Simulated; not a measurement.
Calculated with an electronic-structure code: Ba2FeMoO6, settings compared

The input file (plane waves):

```yaml
crystal:
  lattice:
    - [0.0, 3.994139, 3.994139]
    - [3.994139, 0.0, 3.994139]
    - [3.994139, 3.994139, 0.0]
  atoms:
    - { symbol: Ba, position: [0.25, 0.25, 0.25] }
    - { symbol: Ba, position: [0.75, 0.75, 0.75] }
    - { symbol: Fe, position: [0.5, 0.5, 0.5] }
    - { symbol: Mo, position: [0.0, 0.0, 0.0] }
    - { symbol: O, position: [0.7568, 0.2432, 0.2432] }
    - { symbol: O, position: [0.2432, 0.7568, 0.2432] }
    - { symbol: O, position: [0.2432, 0.7568, 0.7568] }
    - { symbol: O, position: [0.7568, 0.2432, 0.7568] }
    - { symbol: O, position: [0.2432, 0.2432, 0.7568] }
    - { symbol: O, position: [0.7568, 0.7568, 0.2432] }
  symmetry: { tolerance: 0.0003 }
kpoints:
  mp_grid: { grid: [4, 4, 4], shift: [0, 0, 0] }
magnetization:
  spin_polarized: false
scf:
  occupations: { method: fermi_dirac }
hamiltonian:
  pseudopotentials: { kind: paw }
  xc: pbe
basis:
  ecutwfc: 420
output:
  forces: true
  stress: true
  eigenvalues: true
  write_density: true
  write_potential: true
  elf: true
  volumetric_format: npy
```

The command:

```bash
dft run input.yaml --threads 1 --pin off --max-ram 2560MiB --backend cpu --events-out ev --progress --plain --runs-dir out
```

Origin of the cell: a database entry, scaled a little.

The smearing width isn't typed, so it takes its default of 0.1 eV.

Output of this run (shortened):

```
SCF iter   1: F=—  HF=-24747.411320 eV  Δρ=1.38e-3  dr2=1.09e-3  defer=3
SCF iter   2: F=—  HF=-24747.413130 eV  Δρ=9.24e-4  dr2=8.86e-4  defer=3
SCF iter   3: F=—  HF=-24747.413475 eV  Δρ=2.71e-4  dr2=9.97e-5  defer=3
SCF iter   4: F=—  HF=-24747.413491 eV  Δρ=8.78e-5  dr2=1.22e-5  defer=3
SCF iter   5: F=—  HF=-24747.413489 eV  Δρ=1.86e-5  dr2=9.78e-7  defer=3
SCF iter   6: F=—  HF=-24747.413489 eV  Δρ=9.84e-6  dr2=1.35e-7  defer=3
SCF iter   7: F=-24747.413489 eV  HF=-24747.413489 eV  Δρ=4.00e-6  dr2=2.43e-8
SCF 1 converged in 7 iterations: F = -24747.413489 eV  dr2 = 2.43e-8
SCF converged after 7 iterations
Free energy (F): -24747.413489 eV
Harris-Foulkes:  -24747.413489 eV  (|F-HF|=1.87e-8)
Internal energy: -24747.356333 eV  (E = F + TS)
E sigma→0 (E₀):  -24747.384911 eV
Entropy (-TS):   -0.057156 eV (-5.716 meV/atom)
Fermi energy:    12.968002 eV
--- Per-component energies (eV) ---
  E_band       = -370.034187
  E_kinetic    = 2178.505079
  E_local      = -6512.386029  (includes V_loc(G=0)·N_el)
  E_nonlocal   = 761.788999
  E_hartree    = 2572.647678
  E_xc         = -1083.145381
  E_vxc        = -1220.981354  (∫ρ·V_xc dr)
  E_paw        = -15963.859438  (= ΣΔE_a)
  E_vpaw       = -722.282921  (= ΣTr[D̂ρ^β])
  E_aug_tail   = 0.015328  (compensation charges beyond the density's cutoff)
  E_ewald      = -6700.922570
  E_smearing   = -0.057156  (= −TS)
  Σ components = -24747.413489   (vs F -24747.413489, Δ=0.00e0)
--- Forces (eV/Å), atoms counted from 1 ---
  atom   1  Ba     0.000000     0.000000     0.000000
  atom   2  Ba     0.000000     0.000000     0.000000
  atom   3  Fe     0.000000    -0.000000    -0.000000
[… 2 lines left out …]
  atom   6  O      0.000000     0.716190     0.000000
  atom   7  O     -0.716190     0.000000    -0.000000
  atom   8  O      0.000000    -0.716190    -0.000000
  atom   9  O      0.000000     0.000000     0.716190
  atom  10  O      0.000000     0.000000    -0.716190
  max |Σ_I F_I| component: 1.11e-16 eV/Å
--- Stress (GPa, compression-positive) ---
        0.709912      -0.000000       0.000000
       -0.000000       0.709912       0.000000
        0.000000      -0.000000       0.709912
  P = ⅓ Tr σ = 0.7099 GPa (7.099 kbar)
```

The same input was run again with these changes:

1. `hamiltonian.pseudopotentials` { kind: paw } → { kind: nc }; `basis.xc_grid` default → 1
2. `kpoints.mp_grid.grid` [4, 4, 4] → [1, 1, 1]
3. `scf.lower_state_search` default → light
4. `magnetization` { spin_polarized: false } → { spin_polarized: true, spin_orbit: true }; `hamiltonian.pseudopotentials` { kind: paw } → { kind: nc }; `scf.max_iter` default → 50; typed moments: none

```tsv
run	end	SCF iterations	P (GPa)	max force component (eV/Å)	moment (μB)	ΔE(σ→0) (meV/atom)
base	converged	7	0.71	0.716	–	0
1	converged	12	-5.63	3.701	–	–
2	converged	9	13.32	0.333	–	854.54
3	converged	7	0.71	0.716	–	0.00
4	input refused	0	–	–	–	–
```

Energies are compared only where functional, datasets, charge and starting cell are the same.

Not properties of the system: run 2 (too coarse or loose: `kpoints.mp_grid.grid` = [1, 1, 1]).

Caveats of the base run: no spin polarisation, so a magnetic state may lie lower; the k mesh is coarse if the cell is a metal.

Run 1: the cutoff lies below the datasets' advice.

The base run took 4.7 s on 1 thread of Arm Neoverse V2, with other jobs on the host, peak memory 0.42 GiB, from the program's own first density.
